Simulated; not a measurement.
TaO₂: a faulty run and its cure

The input below was meant for crystalline TaO₂, with r2SCAN, plane waves and PAW.

```yaml
crystal:
  lattice:
    - [5.007146, 0.0, 0.0]
    - [0.0, 5.007146, 0.0]
    - [0.0, 0.0, 2.876101]
  atoms:
    - { symbol: Ta, position: [0.0, 0.0, 0.5] }
    - { symbol: Ta, position: [0.5, 0.5, 0.0] }
    - { symbol: O, position: [0.714724, 0.285276, 0.5] }
    - { symbol: O, position: [0.285276, 0.714724, 0.5] }
    - { symbol: O, position: [0.214724, 0.214724, 0.0] }
    - { symbol: O, position: [0.785276, 0.785276, 0.0] }
basis:
  ecutwfc: 500
kpoints:
  mp_grid: { grid: [8, 8, 12] }
hamiltonian:
  xc: r2scan
  functional: pbe
scf:
  occupations: { method: gaussian, width: 0.1 }
output:
  forces: true
  stress: true
  eigenvalues: true
```

Command:

```bash
dft run input.yaml --threads 1 --pin off --max-ram 2560MiB --backend cpu --events-out ev --progress --plain --runs-dir out
```

From the log:

```text
Error: YAML parse error: error: line 19 column 3: unknown field `functional`, expected one of xc, dispersion, noncollinear_xc, pseudopotentials, hubbard, deformation_potential_offset, integrals
  --> <input>:19:3
   |
17 | hamiltonian:
18 |   xc: r2scan
19 |   functional: pbe
   |   ^ unknown field `functional`, expected one of xc, dispersion, noncollinear_xc, pseudopotentials, hubbard, deformation_potential_offset, integrals
20 | scf:
21 |   occupations: { method: gaussian, width: 0.1 }
   |
```

Problem. Why did this happen?

Solution. The fault is a key that the program doesn't know. The parser takes only the keys that it knows. The cure is the key removed, its setting being given under the right name.

Fix:

```diff
 hamiltonian:
-  functional: pbe
```

Result of the mended run: a pressure of -6.82 GPa, a largest force of 0.040 eV/Å, no gap.

The mended run took 43 s on 1 thread of Oxide Virtual Turin-like Processor (Zen 5), with other jobs on the host, peak memory 0.68 GiB.